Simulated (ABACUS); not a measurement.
# GaAgS2 under changes of volume

One of the cells (21.489 Å³/atom); the others are scaled copies at fixed shape and fractional positions:

```
Ag Ga S
1.0
     4.06645   -4.06711    0.00000
     4.06645    4.06711    0.00000
    -4.05923    0.00000    5.19723
Ag Ga S
2 2 4
Direct
  0.11817 0.87225 0.50604
  0.87225 0.11817 0.00604
  0.61873 0.36928 0.50627
  0.36928 0.61873 0.00627
  0.70398 0.99457 0.25486
  0.49608 0.28294 0.75784
  0.99457 0.70398 0.75486
  0.28294 0.49608 0.25784
```

The cell comes from a database or a generator and needn't be the stable form of this composition.

```yaml
Program: ABACUS 3.10.1
Functional: PBE
Potentials_or_basis: PseudoDojo NC SR 0.4.1 PBE standard
Cutoff: 1361 eV
Density_cutoff: 5442 eV
Basis: DZP LCAO (the cutoffs set its grid)
k_mesh: 5 × 5 × 5
Occupations: fermi-dirac, width 0.05 eV
Spin: no spin polarisation
```

```tsv
volume (Å³/atom)	energy over the lowest point (meV/atom)	pressure (GPa)	gap on the mesh (eV)	largest force (eV/Å)
20.199	60.21	9.0	1.50	0.610
20.629	38.89	6.9	1.40	0.531
21.059	22.76	5.1	1.31	0.457
21.489	?	?	?	?
21.919	3.91	2.0	1.14	0.321
22.348	0.29	0.7	1.06	0.260
22.778	0.00	-0.5	0.98	0.202
```

**Question.** What does the run at 21.489 Å³/atom give?

**Answer.** Energy over the lowest point 11.25 meV/atom; pressure 3.5 GPa; gap on the mesh 1.22 eV; largest force 0.387 eV/Å.

Worked out: A Birch-Murnaghan fit of order 3 (a polynomial in V^(-2/3)) to the other rows has its minimum at 22.60 Å³/atom with B0 = V·E''(V) = 61 GPa and B' = 4.7 at fixed shape and positions, which overstates the stiffness. It gives 11.26 meV/atom at 21.489 Å³/atom, against the run's 11.25, and -dE/dV = 3.5 GPa, against 3.5. A straight line through the other rows of the gap, of slope -4.3 eV per unit of ln V (its deformation potential), gives 1.23 eV, against the run's 1.22.

Energies are extrapolated to zero smearing.

Caveats: the atomic orbitals were generated for these runs and aren't a published set; the basis of atomic orbitals isn't converged, which shifts pressures, moduli and gaps.

Spin-orbit coupling on Ag, Ga is left out.

Run times: 7 timed runs behind this (PBE equation of state; inputs of 8 atoms) took 22 to 25 s of wall time each (median 22 s), on 4 MPI ranks of Intel Xeon Platinum 8488C (Sapphire Rapids). Launch command: `OMP_NUM_THREADS=1 mpirun -np 4 abacus > log`. The hosts were shared with other jobs.
